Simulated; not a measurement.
Crystal: LaS.

```
La S
1.0
     0.00000    2.92700    2.92700
     2.92700    0.00000    2.92700
     2.92700    2.92700    0.00000
La S
1 1
Direct
  0.00000 0.00000 0.00000
  0.50000 0.50000 0.50000
```

| Property | Result |
| --- | --- |
| Program | unnamed code |
| Task | relaxation of cell and atoms |
| Functional | revPBE |
| Potentials or basis | built-in PAW |
| Cutoff | 420 eV (not typed: the program's choice for these potentials) |
| k mesh | 8 × 8 × 8 |
| Occupations | fermi-dirac, width 0.05 eV |
| Spin | no spin polarisation |

At the start: volume 25.08 Å³/atom.

Task: How do energy, volume and symmetry change on relaxing?

Result: It ends after 4 steps and the volume is 25.90 Å³/atom (+3.3 %); space group Fm-3m (No. 225, to 0.05 Å).

Step by step:
| step | energy change (eV) | largest force (eV/Å) | volume (Å³) |
| --- | --- | --- | --- |
| 1 | 0.0000 | 0.0000 | 50.15 |
| 2 | -0.0130 | 0.0000 | 51.92 |
| 3 | -0.0131 | 0.0000 | 51.81 |
| 4 | -0.0132 | 0.0000 | 51.81 |

Final structure:
```
CELL_PARAMETERS angstrom
0.00000 2.95888 2.95888
2.95888 0.00000 2.95888
2.95888 2.95888 0.00000
ATOMIC_POSITIONS crystal
La 0.00000 0.00000 0.00000
S 0.50000 0.50000 0.50000
```

Caveat: the plane-wave basis is chosen anew once the cell has moved, so the energies of steps on either side of that aren't comparable; the PAW data sets come from PBE, with cores solved anew for the run's functional, which leaves a small shift of forces and pressure.

Cost: the revPBE cell relaxation behind this (2 atoms in its input) took 3.6 s on 2 threads of Arm Neoverse V1, with a peak memory of 0.33 GiB. The command was `dft run input.yaml --threads 2 --pin off --max-ram 5632MiB --backend cpu --events-out ev --progress --plain --runs-dir out`. The host was shared, so the time is rough. The program was a development build.
